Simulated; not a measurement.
**CuO: band structure with r2SCAN+U**

CuO:

```xyz
4
Lattice="0.1896 -2.1723 -2.0431 -2.0197 0.1063 -1.9598 2.3832 2.2858 -4.3894" Properties=species:S:1:pos:R:3 pbc="T T T"
Cu    0.1715    0.1749   -4.1029
Cu   -1.7484   -1.9559   -4.0297
O     0.4097    0.0276   -6.3425
O     0.1667    0.0172   -2.1166
```

The cell comes from a database or a generator and needn't be the stable form of this composition.

The cell isn't the ideal one: all atoms moved at random, sigma 0.1 Å a component, cell strained at random, sigma 0.1.

```json
{"Program": "unnamed code", "Task": "band structure", "Functional": "r2SCAN", "Potentials or basis": "built-in PAW", "Cutoff": "500 eV (not typed: the program's choice for these potentials)", "k mesh": "10 × 10 × 5", "Occupations": "fermi-dirac, width 0.05 eV", "Spin": "no spin polarisation", "Hubbard terms": "Cu d U = 8 eV", "Path": "[[\"X\", \"G\", \"Y\"], [\"L\", \"G\", \"Z\"], [\"N\", \"G\", \"M\"], [\"R\", \"G\"]]", "Points for each segment of the path": "14", "Hubbard projectors": "ortho-atomic (the default)", "Double counting": "fll (the default)"}
```

```
Pressure               : -5.6 GPa
Largest force          : 1.619 eV/Å
Band gap on the k mesh : none (metal or under the smearing width)
```

Forces on the atoms (eV/Å):
```
Cu   1.060 -0.243 -1.200
Cu  -0.670 -1.073  0.432
O    0.060  0.649 -0.024
O   -0.451  0.667  0.792
```

Stress tensor (GPa, compression positive):
```
-6.62  1.23  6.87
 1.23 -3.63  1.39
 6.87  1.39 -6.55
```

Levels at the corners of the path, in eV from the Fermi level:
```
point  band 22  band 23  band 24  band 25  band 26  band 27
    X    -2.54    -0.32    -0.09     0.03     0.17     5.19
    Γ    -1.61    -1.02    -0.74     0.36     0.75     2.77
    Y    -2.63    -1.45    -0.84    -0.20    -0.12     8.40
    L    -2.56    -2.51    -1.62     0.45     0.86     7.08
    Γ    -1.61    -1.02    -0.74     0.36     0.75     2.77
    Z    -2.25    -0.98    -0.87    -0.39    -0.21     8.30
    N    -2.38    -2.03    -1.86     0.44     0.91     7.02
    Γ    -1.61    -1.02    -0.74     0.36     0.75     2.77
    M    -2.43    -2.23    -1.74     0.31     0.86     7.33
    R    -2.45    -1.27    -0.92    -0.25    -0.18     8.72
    Γ    -1.61    -1.02    -0.74     0.36     0.75     2.77
```

Eigenvalues of the final occupation matrices:
```
  site  spin  trace               eigenvalues
site 1     1   4.81  0.90 0.91 1.00 1.00 1.00
site 2     1   4.83  0.88 0.96 1.00 1.00 1.00
```

Wall time 69 s on 2 threads of Arm Neoverse V1, with other jobs on the host, peak memory 0.8 GiB.

Caveat: the run has no spin polarisation; U without spin polarisation on a metal has little footing; the PAW data sets come from PBE, with cores solved anew for the run's functional, which leaves a small shift of forces and pressure; forces of over 1 eV/Å show positions far from the minimum, so gaps and moduli don't describe the material at rest.
